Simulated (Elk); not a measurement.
Compton profiles of LaF$_{3}$ (I4/mmm)

```
La F
1.0
    -1.88450    1.88450    3.28800
     1.88450   -1.88450    3.28800
     1.88450    1.88450   -3.28800
La F
1 3
Direct
  0.00000 0.00000 0.00000
  0.25000 0.75000 0.50000
  0.75000 0.25000 0.50000
  0.50000 0.50000 0.00000
```

The conventional cell has a = 3.769 Å, b = 3.769 Å, c = 6.576 Å, α = 90.00°, β = 90.00°, γ = 90.00°. La (atom 1) has 12 F at 2.50 to 2.67 Å as nearest neighbours. F (atom 2) is surrounded by 4 La at 2.50 Å and 8 F at 2.50 to 2.67 Å. Around F (atom 4) lie 8 F at 2.50 Å and 4 La at 2.67 Å.

Unless marked otherwise, the numbers come from LDA, all-electron APW+lo in Elk 11.2.3 with local patches, scalar-relativistic. k mesh 8×8×8, Fermi-Dirac smearing of 0.027 eV, RKmax 7.5. Cell and positions are as listed in the database, not relaxed. This phase needn't be the one found at ambient conditions.

The momentum density of the 32 electrons in bands (cores left out) is summed up to 8 bohr⁻¹ and integrated over planes: J(p) = ∬ ρ(p) d²p⊥, in electrons a cell per bohr⁻¹, impulse approximation, no correlation correction.

Q: What are the directional profiles (Cartesian directions)?

A: 

```csv
p (bohr⁻¹),J[x],J[z]
0.00,12.374,12.331
0.25,12.152,12.154
0.50,11.269,11.283
0.75,9.495,9.544
1.00,7.134,7.139
1.25,4.779,4.706
1.50,3.045,3.031
1.75,2.061,2.099
2.00,1.515,1.535
2.25,1.158,1.150
2.50,0.893,0.886
2.75,0.701,0.695
3.00,0.554,0.552
3.25,0.434,0.437
3.50,0.341,0.342
3.75,0.269,0.267
4.00,0.212,0.212
```

Q: How many electrons have |p| along the first direction under 4 bohr⁻¹, and how large is the anisotropy?

A: Twice the area under J[x] is 31.05 (the cutoff trims the planes, and the coarse grid in p adds an error of a per cent or so) of 32; the rest lies at higher momentum, in the tails that orthogonality to the cores and any tightly bound shells give, or beyond the cutoff. Against J[x], the largest difference is J[z] − J[x] near p = 1.25, -0.073, or -0.6 % of J(0).

Caveats: this read-out of Elk was held against a second program or published values on a few crystals only.

Run time: the Elk run behind this (4 atoms in its input, one SCF iteration) took 3.2 min (wall time) on 2 threads of Arm Neoverse N1. The command was `OMP_NUM_THREADS=2 elk`. The host was shared with other jobs, which can slow a run.
